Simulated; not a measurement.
Density of states of Ta₂Ni (I4/mcm, a = 6.189 Å, b = 6.189 Å, c = 4.842 Å, α = 90.00°, β = 90.00°, γ = 90.00°), in states per eV and primitive cell, averaged over bins of 0.4 eV. All numbers below come from DFT r2SCAN, scalar-relativistic, plane waves, PAW.

Cutoff 500 eV; k points 10×10×10 on the computed 6-atom cell (Γ-centred); Gaussian smearing, width 0.10 eV; no spin polarisation.

The cell is relaxed at this level. The states (both spins) are summed by tetrahedra on a 15×15×15 mesh at the self-consistent density. Energies are bin centres; the table starts no lower than −8 eV and ends at 6 eV, or lower where the solved bands end.

It is a metal at this level.

| E − E_F (eV) | total | Ta 5d | Ni 3d | Ta 6s | Ni 4s |
| --- | --- | --- | --- | --- | --- |
| -7.85 | 0.44 | 0.01 | 0.00 | 0.27 | 0.12 |
| -7.45 | 0.55 | 0.03 | 0.00 | 0.33 | 0.16 |
| -7.05 | 0.69 | 0.05 | 0.01 | 0.39 | 0.20 |
| -6.65 | 0.88 | 0.10 | 0.02 | 0.43 | 0.28 |
| -6.25 | 0.99 | 0.16 | 0.03 | 0.45 | 0.30 |
| -5.85 | 1.15 | 0.26 | 0.05 | 0.51 | 0.29 |
| -5.45 | 1.77 | 0.54 | 0.13 | 0.68 | 0.35 |
| -5.05 | 2.85 | 1.12 | 0.48 | 0.82 | 0.34 |
| -4.65 | 7.84 | 3.64 | 2.34 | 1.33 | 0.38 |
| -4.25 | 4.54 | 1.81 | 2.10 | 0.42 | 0.14 |
| -3.85 | 4.48 | 1.33 | 2.76 | 0.19 | 0.13 |
| -3.45 | 10.33 | 2.61 | 7.13 | 0.16 | 0.23 |
| -3.05 | 10.98 | 2.69 | 7.68 | 0.22 | 0.16 |
| -2.65 | 9.43 | 1.99 | 6.70 | 0.29 | 0.21 |
| -2.25 | 7.79 | 2.62 | 4.60 | 0.27 | 0.09 |
| -1.85 | 7.95 | 3.17 | 4.20 | 0.29 | 0.08 |
| -1.45 | 7.13 | 4.55 | 2.03 | 0.26 | 0.06 |
| -1.05 | 7.98 | 5.36 | 1.71 | 0.34 | 0.15 |
| -0.65 | 5.43 | 3.69 | 0.90 | 0.29 | 0.15 |
| -0.25 | 5.49 | 3.78 | 0.74 | 0.23 | 0.11 |
| 0.15 | 4.67 | 3.15 | 0.82 | 0.20 | 0.07 |
| 0.55 | 4.62 | 3.07 | 1.07 | 0.15 | 0.06 |
| 0.95 | 5.59 | 3.86 | 1.09 | 0.20 | 0.08 |
| 1.35 | 3.88 | 2.83 | 0.64 | 0.13 | 0.11 |
| 1.75 | 3.60 | 3.03 | 0.43 | 0.04 | 0.02 |
| 2.15 | 3.99 | 3.38 | 0.35 | 0.10 | 0.03 |
| 2.55 | 3.23 | 2.74 | 0.24 | 0.10 | 0.02 |
| 2.95 | 3.59 | 3.06 | 0.23 | 0.11 | 0.03 |
| 3.35 | 2.54 | 2.12 | 0.15 | 0.11 | 0.03 |
| 3.75 | 4.29 | 3.77 | 0.19 | 0.12 | 0.05 |
| 4.15 | 3.93 | 3.46 | 0.15 | 0.14 | 0.03 |
| 4.55 | 7.14 | 6.30 | 0.26 | 0.20 | 0.07 |

The columns after the total are the main Löwdin projections on the occupied valence shells of the potentials; 2 others are left out. The rest of the total lies in those, in shells that are empty in the free atom, which aren't projected, and between the atoms.

Spin-orbit coupling is left out, which matters for the bands of heavy elements. Spin polarisation was left out, and a magnetic state may lie lower.

A ferromagnetic start lost its moments in a first run, so spin was left out; other magnetic orders weren't tried.

Cost: 1 run of about 4.4 core-minutes, on Arm Neoverse V2 (shared hosts).